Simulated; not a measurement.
**SiO2: rattled cells**

The task, for SiO2: see what random moves of the atoms cost.

Program: an electronic-structure code. Level of theory: DFT r2SCAN, scalar-relativistic, plane waves, PAW. These are calculated values, not measurements.

**1. The starting structure**

The structure is tetragonal, space group I-42d (No. 122). Conventional cell: a = 4.748 Å, b = 4.748 Å, c = 7.488 Å, α = 90.00°, β = 90.00°, γ = 90.00°. Around Si (site symmetry -4) lie 4 O at 1.62 Å. Around O (site symmetry 2) lie 2 Si at 1.62 Å.

Structure file:

```xyz
6
Lattice="-2.3740 2.3740 3.7440 2.3740 -2.3740 3.7440 2.3740 2.3740 -3.7440" Properties=species:S:1:pos:R:3 pbc="T T T"
Si    0.0000    0.0000    0.0000
Si    0.0000    2.3740    1.8720
O     1.1870    2.9599    2.8080
O     0.5858    1.1870    0.9360
O    -1.1870    1.7882    2.8080
O    -0.5858    3.5611    0.9360
```

Source of the structure: the Crystallography Open Database.

**2. Quick check of gap, pressure and forces**

input.yaml reads:

```yaml
crystal:
  lattice:
    - [-2.37405, 2.37405, 3.744]
    - [2.37405, -2.37405, 3.744]
    - [2.37405, 2.37405, -3.744]
  atoms:
    - { symbol: Si, position: [0.0, 0.0, 0.0] }
    - { symbol: Si, position: [0.75, 0.25, 0.5] }
    - { symbol: O, position: [0.99838, 0.625, 0.87338] }
    - { symbol: O, position: [0.375, 0.24838, 0.37338] }
    - { symbol: O, position: [0.75162, 0.125, 0.12662] }
    - { symbol: O, position: [0.875, 0.00162, 0.62662] }
basis:
  ecutwfc: 500
kpoints:
  mp_grid: { grid: [6, 6, 6] }
hamiltonian:
  xc: r2scan
scf:
  occupations: { method: gaussian, width: 0.1 }
output:
  forces: true
  stress: true
  eigenvalues: true
```

The run is started by

```
dft run input.yaml --threads 2 --pin off --max-ram 5120MiB --backend cpu --events-out ev --progress --plain --runs-dir out
```

The program printed, shortened:

```text
[...]
SCF converged after 6 iterations
Free energy (F): -3560.111716 eV
[...]
E sigma→0 (E₀):  -3560.111716 eV
Fermi energy:    4.054436 eV
[...]
--- Forces (eV/Å), atoms counted from 1 ---
  atom   1  Si     0.00000000    -0.00000000     0.00000000
  atom   2  Si     0.00000000     0.00000000     0.00000000
  atom   3  O     -0.00000000    -0.19264158     0.00000000
  atom   4  O     -0.19264158     0.00000000    -0.00000000
  atom   5  O     -0.00000000     0.19264158     0.00000000
  atom   6  O      0.19264158     0.00000000     0.00000000
[...]
--- Stress (GPa, compression-positive) ---
       -0.637113       0.000000      -0.000000
       -0.000000      -0.637113       0.000000
       -0.000000       0.000000      -2.680207
  P = ⅓ Tr σ = -1.3181 GPa (-13.181 kbar)
--- Band table (eV; the first three rows and the last of 30) ---
  k-point 0: bands = ["-19.3503", "-17.2718", "-17.2533", "-17.2533", "-8.1286", "-4.6052", "-4.6052", "-4.3389", "-1.7940", "-1.3358", "-0.6553", "-0.6553", "-0.6256", "-0.3496", "0.7061", "0.7061", "7.4018", "10.2450", "13.0494", "13.0494", "13.1012"]
[...]
```

It took 2.5 s on 2 threads of AMD EPYC 9R45 (Zen 5), shared host; peak memory 0.64 GiB.

The cell is taken as given, not relaxed at this level.

**3. Zero of the scan**

input.yaml: that of step 2 with these lines changed.

```diff
@@ -15,3 +15,3 @@
 kpoints:
-  mp_grid: { grid: [6, 6, 6] }
+  mp_grid: { grid: [8, 8, 8] }
 hamiltonian:
@@ -19,3 +19,3 @@
 scf:
-  occupations: { method: gaussian, width: 0.1 }
+  occupations: { method: gaussian, width: 0.05 }
 output:
```

The run is started by

```
dft run input.yaml --threads 2 --pin off --max-ram 5120MiB --backend cpu --events-out ev --progress --plain --runs-dir out
```

The program printed, shortened:

```text
Warning: RAYON_NUM_THREADS=2 ignored (pool sized by the plan → 2); use --threads N
[...]
Pseudopotentials: kind: paw
Pseudopotential: Si, paw, valence charge 4, recommended cutoff 500 eV (meta_gga), Si.paw
Pseudopotential: O, paw, valence charge 6, recommended cutoff 500 eV (meta_gga), O.paw
Functional definition: r2SCAN
[...]
Crystal: 6 atoms, lattice volume = 84.406 Å³
Basis set: ecut = 500 eV, 2141 PW (Γ), exchange–correlation on 160×160×160 points (64 copies of the dense FFT grid, shifted against one another)
Bands: 22, of which v1, the nominal top of the filled ones, is band 16 counted from 1 (15 counted from 0)
Symmetry: 8 space group operations
Space group: I-42d (ITA 122), of the structure as read, at distance tolerance 4.4e-5 Å
k-points: 59 of 512 (time reversal used)
[...]
SCF iter   1: F=—  HF=-3559.947817 eV  |F-HF|=—  |Δ(HF+E_count)|=         —  Δρ=7.31e-3  dr2=4.58e-2  dr2_τ=5.21e-1  ethr=1.77e-3  ⟨swp⟩=6.6  Hψ=7619  notcnv=0  defer=2
[...]
SCF iter   6: F=-3560.111741 eV  HF=-3560.111741 eV  |F-HF|=1.10e-8  |Δ(HF+E_count)|=   5.36e-7  Δρ=9.98e-6  dr2=5.78e-8  dr2_τ=2.60e-9  ethr=3.13e-10  ⟨swp⟩=8.1  Hψ=6663  notcnv=0
[...]
SCF converged after 6 iterations
Free energy (F): -3560.111741 eV
[...]
E sigma→0 (E₀):  -3560.111741 eV
Fermi energy:    4.054073 eV
[...]
--- Forces (eV/Å), atoms counted from 1 ---
  atom   1  Si     0.00000000    -0.00000000    -0.00000000
  atom   2  Si     0.00000000     0.00000000    -0.00000000
  atom   3  O     -0.00000000    -0.19265144     0.00000000
  atom   4  O     -0.19265144     0.00000000     0.00000000
  atom   5  O     -0.00000000     0.19265144     0.00000000
  atom   6  O      0.19265144     0.00000000     0.00000000
[...]
--- Stress (GPa, compression-positive) ---
       -0.637499       0.000000       0.000000
        0.000000      -0.637499       0.000000
       -0.000000       0.000000      -2.680919
  P = ⅓ Tr σ = -1.3186 GPa (-13.186 kbar)
--- Band table (eV; the first three rows and the last of 59) ---
[... band rows left out ...]
[...]
```

Wall time 4.1 s (2 threads of AMD EPYC 9R45 (Zen 5), shared host); peak memory 0.66 GiB.

The reference gives a free energy of -3560.1117 eV, pressure -1.32 GPa, largest force 0.193 eV/Å and gap on the mesh 6.70 eV.

**4. Setting up rattled cells**

All atoms are moved at random with no net shift, in some cells together with a random strain.

**5. At rms move = 0.108 Å**

input.yaml reads:

```yaml
crystal:
  lattice:
    - [-2.4126559014, 2.4467432719, 3.8607365948]
    - [2.3931220585, -2.3326426602, 3.7759997153]
    - [2.3877153193, 2.3077020781, -3.7883860187]
  atoms:
    - { symbol: Si, position: [0.0228814181, 0.0248826821, 0.0306356864] }
    - { symbol: Si, position: [0.7407908925, 0.2590561285, 0.4952762232] }
    - { symbol: O, position: [0.993238486, 0.6044305266, 0.8723263406] }
    - { symbol: O, position: [0.3427462698, 0.2325442286, 0.3380517889] }
    - { symbol: O, position: [0.7727796062, 0.1402317457, 0.157556627] }
    - { symbol: O, position: [0.8775633274, -0.0111453116, 0.6061533338] }
basis:
  ecutwfc: 500
kpoints:
  mp_grid: { grid: [8, 8, 8] }
hamiltonian:
  xc: r2scan
scf:
  occupations: { method: gaussian, width: 0.05 }
output:
  forces: true
  stress: true
  eigenvalues: true
```

The run is started by

```
dft run input.yaml --threads 2 --pin off --max-ram 5120MiB --backend cpu --events-out ev --progress --plain --runs-dir out
```

The program printed, shortened:

```text
Warning: RAYON_NUM_THREADS=2 ignored (pool sized by the plan → 2); use --threads N
[...]
[... 4 set-up lines as earlier in the session ...]
[...]
Crystal: 6 atoms, lattice volume = 86.770 Å³
Basis set: ecut = 500 eV, 2227 PW (Γ), exchange–correlation on 160×160×160 points (64 copies of the dense FFT grid, shifted against one another)
Bands: 22, of which v1, the nominal top of the filled ones, is band 16 counted from 1 (15 counted from 0)
Symmetry: 1 space group operations
Space group: P1 (ITA 1), of the structure as read, at distance tolerance 4.4e-5 Å
k-points: 260 of 512 (time reversal used)
[...]
SCF iter   1: F=—  HF=-3557.932313 eV  |F-HF|=—  |Δ(HF+E_count)|=         —  Δρ=7.62e-3  dr2=5.27e-2  dr2_τ=5.65e-1  ethr=1.77e-3  ⟨swp⟩=6.9  Hψ=34058  notcnv=0  defer=6
[...]
SCF iter   7: F=-3558.083393 eV  HF=-3558.083393 eV  |F-HF|=2.67e-9  |Δ(HF+E_count)|=   3.90e-7  Δρ=8.75e-6  dr2=3.80e-8  dr2_τ=4.33e-9  ethr=3.13e-10  ⟨swp⟩=7.6  Hψ=28811  notcnv=0
[...]
SCF converged after 7 iterations
Free energy (F): -3558.083393 eV
[...]
E sigma→0 (E₀):  -3558.083393 eV
Fermi energy:    3.848038 eV
[...]
--- Forces (eV/Å), atoms counted from 1 ---
  atom   1  Si    -6.21651022   -10.63920210    -8.97782955
  atom   2  Si    -0.65209762     1.12775086    -2.67033470
  atom   3  O      3.93439961    -0.65823066     2.39803819
  atom   4  O      3.18277364    10.97247920     8.85988067
  atom   5  O     -2.28684919    -1.01052871     1.72206797
  atom   6  O      2.03836721     0.20780512    -1.33172492
[...]
--- Stress (GPa, compression-positive) ---
       -1.839592      15.190677       6.184800
       15.190691       8.076735      15.675317
        6.184815      15.675323       1.840428
  P = ⅓ Tr σ = 2.6925 GPa (26.925 kbar)
--- Band table (eV; the first three rows and the last of 260) ---
[... band rows left out ...]
[...]
```

Wall time 17 s (2 threads of AMD EPYC 9R45 (Zen 5), shared host); peak memory 0.96 GiB.

**6. Point rms move = 0.433 Å**

input.yaml reads:

```yaml
crystal:
  lattice:
    - [-2.37405, 2.37405, 3.744]
    - [2.37405, -2.37405, 3.744]
    - [2.37405, 2.37405, -3.744]
  atoms:
    - { symbol: Si, position: [-0.0187255217, -0.0023366277, -0.0856182149] }
    - { symbol: Si, position: [0.7920464949, 0.3154050627, 0.6473700523] }
    - { symbol: O, position: [0.9800082962, 0.7316815134, 0.9558736053] }
    - { symbol: O, position: [0.4202177722, 0.2483401902, 0.4300049363] }
    - { symbol: O, position: [0.7118694389, 3.75684e-05, 0.0208774237] }
    - { symbol: O, position: [0.8645835195, -0.0431277069, 0.5314921974] }
basis:
  ecutwfc: 500
kpoints:
  mp_grid: { grid: [8, 8, 8] }
hamiltonian:
  xc: r2scan
scf:
  occupations: { method: gaussian, width: 0.05 }
output:
  forces: true
  stress: true
  eigenvalues: true
```

The run is started by

```
dft run input.yaml --threads 2 --pin off --max-ram 5120MiB --backend cpu --events-out ev --progress --plain --runs-dir out
```

The program printed, shortened:

```text
[...]
SCF converged after 10 iterations
Free energy (F): -3549.510927 eV
[...]
E sigma→0 (E₀):  -3549.510921 eV
Entropy (-TS):   -0.000012 eV (-0.002 meV/atom)
Fermi energy:    4.060917 eV
[...]
--- Forces (eV/Å), atoms counted from 1 ---
  atom   1  Si     7.18995605     2.05171796     0.26381453
  atom   2  Si    -0.52406701    -1.55634026     4.60462443
  atom   3  O    -12.75015427     8.12067066    -7.81428703
  atom   4  O      0.31003193    -5.72189054    -1.71017855
  atom   5  O      6.23214896    -4.14237627     3.71453731
  atom   6  O     -0.45792660     1.24819602     0.94153688
[...]
--- Stress (GPa, compression-positive) ---
        8.885040     -26.618689       6.443240
      -26.618659      19.841365     -15.391130
        6.443213     -15.391145       9.300148
  P = ⅓ Tr σ = 12.6755 GPa (126.755 kbar)
--- Band table (eV; the first three rows and the last of 260) ---
  k-point 0: bands = ["-20.1322", "-18.8411", "-16.7328", "-14.2277", "-7.3335", "-4.8483", "-4.1780", "-3.8166", "-2.5964", "-2.0285", "-1.2587", "-0.2086", "0.7769", "1.1526", "1.8244", "3.8081", "4.1386", "7.3339", "9.8978", "11.5117", "11.8501"]
[...]
```

Run time: 19 s. Hardware: 2 threads of AMD EPYC 9R45 (Zen 5), shared host; peak memory 0.94 GiB.

**7. rms move = 0.248 Å**

input.yaml reads:

```yaml
crystal:
  lattice:
    - [-2.4332013618, 2.3913218873, 3.7156562265]
    - [2.3965207178, -2.360118194, 3.6726111381]
    - [2.4178849652, 2.3448017974, -3.6958701346]
  atoms:
    - { symbol: Si, position: [0.0666412286, 0.0650535107, 0.0345182399] }
    - { symbol: Si, position: [0.7542707373, 0.2528397425, 0.5363487772] }
    - { symbol: O, position: [0.998379687, 0.5654310018, 0.8270238655] }
    - { symbol: O, position: [0.3564915013, 0.2308117792, 0.3797428699] }
    - { symbol: O, position: [0.678049958, 0.1057952931, 0.0694290299] }
    - { symbol: O, position: [0.8961668878, 0.0300686726, 0.6529372176] }
basis:
  ecutwfc: 500
kpoints:
  mp_grid: { grid: [8, 8, 8] }
hamiltonian:
  xc: r2scan
scf:
  occupations: { method: gaussian, width: 0.05 }
output:
  forces: true
  stress: true
  eigenvalues: true
```

The run is started by

```
dft run input.yaml --threads 2 --pin off --max-ram 5120MiB --backend cpu --events-out ev --progress --plain --runs-dir out
```

The program printed, shortened:

```text
[...]
SCF converged after 8 iterations
Free energy (F): -3551.696718 eV
[...]
E sigma→0 (E₀):  -3551.696718 eV
Fermi energy:    4.322888 eV
[...]
--- Forces (eV/Å), atoms counted from 1 ---
  atom   1  Si    -8.71701857   -20.17457568   -17.32031061
  atom   2  Si    -6.58674669   -10.91754738     0.39021549
  atom   3  O     10.52768720     3.13977738     9.81410126
  atom   4  O      9.59703794    22.43019249     8.89135720
  atom   5  O     -0.13396736     3.25640688     0.72408180
  atom   6  O     -4.68703071     2.26580171    -2.49951753
[...]
--- Stress (GPa, compression-positive) ---
       10.241253      29.468342      30.698573
       29.468383      66.108122      10.714652
       30.698578      10.714646      12.084717
  P = ⅓ Tr σ = 29.4780 GPa (294.780 kbar)
--- Band table (eV; the first three rows and the last of 260) ---
  k-point 0: bands = ["-21.0725", "-19.7177", "-16.9755", "-14.4819", "-8.3488", "-5.9671", "-4.5712", "-4.2005", "-3.1503", "-2.3232", "-1.6489", "-0.3471", "0.2137", "0.4278", "1.2939", "2.1761", "6.4024", "9.9844", "11.1396", "11.8372", "12.7510"]
[...]
```

Run time: 18 s. Hardware: 2 threads of AMD EPYC 9R45 (Zen 5), shared host; peak memory 0.94 GiB.

[end of part 1 of 2]
